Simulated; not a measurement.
# What DFT gives for Yb2Sn

```
Yb Sn
1.0
     5.33038    0.00000    0.00000
    -2.66519    4.61624    0.00000
     0.00000    0.00000    7.00958
Yb Sn
4 2
Direct
  0.00000 0.00000 0.00000
  0.00000 0.00000 0.50000
  0.33330 0.66670 0.75000
  0.66660 0.33330 0.25000
  0.33330 0.66670 0.25000
  0.66660 0.33330 0.75000
```

Level: PBE, with U_eff = 6.11 eV on Yb f (all-electron-ortho-atomic projectors), collinear spin; 420 eV; 5×5×4 Γ-centred mesh; fermi-dirac occupations (width 0.1 eV); the program, fixed geometry.

The state carries no moments; the state need not be the lowest.

(1) Metal or insulator?

(2) How is the charge shared?

(3) Is the cell too large or too small?

(4) Are the atoms at rest?

(5) Describe some of the short contacts.

Origin: a database entry at a rescaled volume. Caveats: the input typed no starting moments.

## Answers

(1) It is a metal, with about 0.73 states/eV a cell as the mean within 0.25 eV of the Fermi level, mostly Yb d (60 %) and Sn p (27 %).

(2) Bader charges in e: Yb +0.98, Sn -1.96. In the mean Yb gives up most and Sn takes most.

(3) The pressure is 2.2 GPa (compression positive), so with the atoms held at these fractions the cell would first expand. The principal stresses 1.4, 2.6, 2.6 GPa differ, so its shape would change too.

(4) Nearly at rest: the largest force is 0.002 eV/Å.

(5) Yb–Sn at 3.08 Å: least valence density 0.19 e/Å³ and ELF 0.20 there. Yb–Yb at 3.50 Å: least valence density 0.08 e/Å³ and ELF 0.12 there. These are pseudo-fields; inside the PAW spheres they differ from the all-electron ones.

The run behind this (6 atoms in its input) took 2.9 min of wall time on one thread (processor not recorded). The program was a development build.
